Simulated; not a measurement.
A 2-atom cell of SnS started from a crystallographic database (r2SCAN+rVV10 geometry), in the program:

```cif
data_structure
_symmetry_space_group_name_H-M 'P 1'
_symmetry_Int_Tables_number 1
_cell_length_a 4.0849
_cell_length_b 4.0849
_cell_length_c 4.0849
_cell_angle_alpha 60.000
_cell_angle_beta 60.000
_cell_angle_gamma 60.000
_cell_volume 48.20
loop_
_atom_site_label
_atom_site_type_symbol
_atom_site_fract_x
_atom_site_fract_y
_atom_site_fract_z
_atom_site_occupancy
Sn1 Sn 0.50000 0.50000 0.50000 1
S1 S 0.00000 0.00000 0.00000 1
```

G0W0@PBE with 264 empty bands, a screening cutoff of 180 eV and a 6×6×6 mesh (PAW, contour deformation) gives 0.667 eV over the mesh points, from a PBE gap of 0.687 eV; it sums over 274 bands with 259 plane waves in the screening and a wave cutoff of 420 eV. The G0W0 figures hold for the stated bands, cutoff and mesh and aren't extrapolated. Spin-unpolarised throughout; all numbers are computed.

(1) Estimate the gap with frequency model Godby-Needs pole.

(2) Estimate the gap with empty bands 109, screening cutoff 100 eV.

(3) Estimate the gap with mesh 8×8×8, empty bands 78, screening cutoff 80 eV.

(4) Estimate the gap with starting point r2SCAN.

Answers

(1) 0.788 eV (+0.121 eV), from a Kohn-Sham gap of 0.687 eV.

(2) 0.811 eV (+0.144 eV), from a Kohn-Sham gap of 0.687 eV.

(3) 0.753 eV (+0.086 eV), from a Kohn-Sham gap of 0.653 eV.

(4) 0.613 eV (-0.054 eV), from a Kohn-Sham gap of 0.598 eV.

Spin-orbit coupling is left out, which matters wherever the heavy atoms make up the band edges.

Time and hardware: 5 timed runs behind this (inputs of 2 atoms) needed 21 to 34 s of wall time each (median 24 s), on one NVIDIA H100 GPU, with 2 threads of AMD EPYC 7R13 (Zen 3). The hosts were shared, so the times are rough. The program was a development build.
